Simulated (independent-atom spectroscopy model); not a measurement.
**AgSbS₂: electron backscattering and penetration**

Material: AgSbS₂, density 5.264 g/cm³ (from a cell in the Crystallography Open Database). Simulated by single-scattering Monte Carlo in a thick homogeneous target (6000 tracks per energy, so values carry statistical noise): Dirac partial-wave elastic cross sections of free atoms and continuous slowing down by the Joy-Luo formula, without straggling or secondary electrons. Tracks are followed down to 3 % of the beam energy or 100 eV, whichever is larger.

Input settings:

```yaml
task: "sem"
elements: ["Ag", "Sb", "S"]
counts: [1, 1, 2]
density: 5.264   # g/cm^3
beam_energy: [2, 7, 20]   # keV
tilt: 70   # deg
```

Beam tilt 70° from the normal.

| beam (keV) | backscatter coefficient | mean exit energy / beam energy | depth holding 99 % of tracks (nm) | median deposition depth (nm) | radius holding 90 % of exits (nm) |
| --- | --- | --- | --- | --- | --- |
| 2 | 0.59 | 0.76 | 43 | 8.6 | 28 |
| 7 | 0.61 | 0.81 | 280 | 68 | 170 |
| 20 | 0.62 | 0.83 | 1500 | 390 | 880 |

Run: 0.79 s of CPU time on 1 thread of Intel(R) Xeon(R) Processor @ 2.60GHz (shared host), peak memory 0.87 GiB.
